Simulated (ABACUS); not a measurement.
**TiSe2: equation of state with WC**

Crystal: TiSe2.

```
Se Ti
1.0
     3.53600    0.00000    0.00000
    -1.76800    3.06227    0.00000
     0.00000    0.00000    6.00400
Se Ti
2 1
Direct
  0.66667 0.33333 0.74480
  0.33333 0.66667 0.25520
  0.00000 0.00000 0.00000
```

```
Program             : ABACUS 3.10.1
Task                : equation of state
Functional          : WC
Potentials or basis : PseudoDojo NC SR 0.4.1 PBEsol standard
Cutoff              : 1184 eV
Density cutoff      : 4735 eV
Basis               : plane waves
k mesh              : 7 × 7 × 4
Occupations         : fermi-dirac, width 0.05 eV
Spin                : no spin polarisation
```

| Item | Value |
| --- | --- |
| Equilibrium volume | 21.10 Å³/atom |
| Bulk modulus at fixed shape and positions | 88 GPa |
| Pressure derivative of the bulk modulus | 4.1 (rough: it moves with the points fitted) |

Energy against volume, from the lowest point:
```csv
volume (Å³/atom),energy (meV/atom)
20.371,7.04
21.237,0.00
22.104,11.86
22.971,39.05
```

All runs of the series together: 58 s on 4 threads of Intel(R) Xeon(R) 6975P-C (Granite Rapids) (shared host).

Caveat: the cell was scaled at fixed shape and fractional positions, which overstates the stiffness of a crystal with free parameters, most of all of layers and chains; the potentials were made for another functional, which shifts forces and pressure; this functional lacks dispersion, which binds the layers, so the pressure and a relaxed spacing across them are unreliable.
